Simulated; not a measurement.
## Electric field gradients in KAsH2O4

The cell is a computed structure from the Materials Project (it need not be an observed phase), atoms as given.

```
K H As O
1.0
    -3.84104    3.84104    3.67108
     3.84104   -3.84104    3.67108
     3.84104    3.84104   -3.67108
K H As O
2 4 2 8
Direct
  0.50000 0.50000 0.00000
  0.25000 0.75000 0.50000
  0.71890 0.62500 0.59390
  0.03110 0.12500 0.40610
  0.87500 0.28110 0.90610
  0.37500 0.96890 0.09390
  0.00000 0.00000 0.00000
  0.75000 0.25000 0.50000
  0.70568 0.77268 0.74873
  0.02395 0.95695 0.25127
  0.04305 0.29432 0.06700
  0.04432 0.29305 0.56700
  0.22732 0.97605 0.93300
  0.72605 0.47732 0.43300
  0.70695 0.27395 0.75127
  0.52268 0.95568 0.24873
```

Atom numbers follow the list; atoms alike are taken as one site, whose name carries the number of the first.

The numbers come from a DFT calculation (r2SCAN, plane waves and PAW, scalar-relativistic, 500 eV cutoff, Γ-centred 5×5×5 k-points, Fermi–Dirac smearing 0.02 eV).

Conventions: |V_zz| ≥ |V_yy| ≥ |V_xx|, η = (V_xx − V_yy)/V_zz, C_Q = eQV_zz/h. Directions are in the Cartesian axes of the cell vectors above, for the atom listed; none is given where the gradient is under 0.02 or η is above 0.95.

| site | first atom | first shell | V_zz (10²¹ V/m²) | η | direction of V_zz (x, y, z) |
| --- | --- | --- | --- | --- | --- |
| K | 1 | 8 O at 2.84–3.03 Å | -0.32 | 0.00 | 0.00 0.00 1.00 |
| H | 3 | 2 O at 1.22 Å, angle 178° | 0.32 | 0.24 | 1.00 0.00 -0.08 |
| As | 7 | 4 O at 1.73 Å | 0.93 | 0.00 | 0.00 0.00 1.00 |
| O | 9 | 1 H at 1.22 Å, 1 As at 1.73 Å, angle 111°; also 2 K at 2.84–3.03 Å | 13.39 | 0.50 | 0.54 0.66 0.53 |

An axis of threefold or higher order runs through K and As, so V_zz lies along it and η is zero. At H V_zz points along the line of its two bonds (within 2°). At O V_zz points along the longer of its two bonds, to As (within 9°).

At this cell the principal stresses reach 5 GPa in size with r2SCAN, which can matter for small gradients. The largest force is 0.9 eV/Å, so the atoms aren't at the calculated equilibrium and relaxing them would move these values.

Hardware: 1 thread of Arm Neoverse V1 (aarch64; 8 cores open to the job, memory cap 2.5 GiB, no GPU), a shared host with a load of 0.3 a core. Wall time 64 s, CPU time 65 s, peak memory 0.92 GiB.
